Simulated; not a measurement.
This script for the program's Python interface starts 2 runs on HBr, space group Cmc2_1. What input does the engine get in each?

`soc_hbr.py`
```python
# -*- coding: utf-8 -*-
import warnings

import dft as az

warnings.simplefilter("ignore", az.DeckWarning)

structure = (
    az.Lattice.of((3.06, -2.72, 0.0), (3.06, 2.72, 0.0), (0.0, 0.0, 5.614))
    .atom("H", (0.925, 0.075, 0.179))
    .atom("H", (0.075, 0.925, 0.679))
    .atom("Br", (0.75, 0.25, 0.0))
    .atom("Br", (0.25, 0.75, 0.5))
)

calculation = (
    structure.calculation()
    .functional(az.Functional.PBESOL)
    .basis(31 * az.Ry)
    .kpoints(6, 6, 4)
    .occupations("fixed")
    .scf(tolerance=1e-10)
    .band_table()
)
for label, variant in (("scalar-relativistic", calculation), ("spin-orbit", calculation.spin(soc=True))):
    rep = variant.run().report
    zero = rep["band_edges_ev"][0] if rep.get("band_edges_ev") else rep["fermi_energy_ev"]
    near = [round(e - zero, 3) for e in rep["eigenvalues_ev"][0] if abs(e - zero) < 2]
    print(label)
    print("  band edges (eV):", [round(e, 3) for e in rep.get("band_edges_ev") or []] or "none reported")
    print("  levels at k =", rep["kpoints_frac"][0], "within 2 eV of the zero:", near)
```

Run 1:
```yaml
crystal:
  lattice:
    - [3.06, -2.72, 0.0]
    - [3.06, 2.72, 0.0]
    - [0.0, 0.0, 5.614]
  atoms:
    - { symbol: H, position: [0.925, 0.075, 0.179] }
    - { symbol: H, position: [0.075, 0.925, 0.679] }
    - { symbol: Br, position: [0.75, 0.25, 0.0] }
    - { symbol: Br, position: [0.25, 0.75, 0.5] }
basis:
  ecutwfc: 421.77648681281397
kpoints:
  mp_grid:
    grid: [6, 6, 4]
hamiltonian:
  xc: pbesol
scf:
  convergence:
    dr2_threshold: 1.0e-10
  occupations:
    method: fixed
output:
  eigenvalues: true
```

Run 2, against run 1:
```diff
+magnetization:
+  noncollinear: true
+  spin_orbit: true
```

```console
$ python soc_hbr.py
scalar-relativistic
  band edges (eV): [-0.63, 3.991]
  levels at k = [0.0, 0.0, 0.0] within 2 eV of the zero: [-0.661, -0.521, -0.458, 0.0]
spin-orbit
  band edges (eV): [-0.563, 3.992]
  levels at k = [0.0, 0.0, 0.0] within 2 eV of the zero: [-0.826, -0.826, -0.665, -0.665, -0.424, -0.424, -0.0, 0.0]
```

The starting cell is as deposited in a crystallographic database; the results hold for this polymorph, which needn't be the stable one. Levels are Kohn-Sham eigenvalues on this mesh. With spin-orbit coupling each level holds one electron and, with inversion or at time-reversal points, comes in pairs; a window in energy can cut a split set. Run time: 28 s on 1 thread of Arm Neoverse V1 (shared host), peak memory 0.55 GiB.
